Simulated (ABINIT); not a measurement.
Input of an ABINIT 10.8.3 (patched build) run:

Contents of run.abi:

```
pp_dirpath "./"
pseudos "Pt.hgh, Cu.hgh"

acell 8.5539844539 8.5539844539 8.5539844539
rprim
     0.3009554423     0.1737567056     0.9376750125
    -0.3009554423     0.1737567056     0.9376750125
     0.0000000000    -0.3475134113     0.9376750125
ntypat 2
znucl 78 29
natom 2
typat 1 2
xred
     0.5000000000     0.5000000000     0.5000000000
     0.0000000000     0.0000000000     0.0000000000

ecut 22.0

kptopt 1
ngkpt 8 8 8
nshiftk 1
shiftk 0.0 0.0 0.0

ixc 1

nband 10
occopt 3
tsmear 0.00183747

nstep 100
tolvrs 1.0e-10

iomode 3
prtwf 0
prtden 0
prteig 0
prtebands 0
enunit 1
```

Potentials or basis: HGH LDA.

Command:

```sh
$ abinit run.abi > log 2>&1
```

Task: What does it give for the band gap on the k mesh?

Result: None (metal or under the smearing width).

Task: Predict the pressure.

Result: -77.6 GPa.

Stress tensor (GPa, compression positive):
```
 -56.88    0.00    0.00
   0.00  -56.88    0.00
   0.00    0.00 -118.91
```

Caveat: the pressure on the cell as given is tens of GPa; HGH potentials are hard and often keep d shells in the core, so these values are rough. The run has no spin-orbit coupling, so splittings on Pt are missing.

Cost: the LDA-Teter single point behind this (2 atoms in its input) needed 33 s of wall time on one thread of Intel Xeon Platinum 8488C (Sapphire Rapids). The host was shared, so the time is rough.
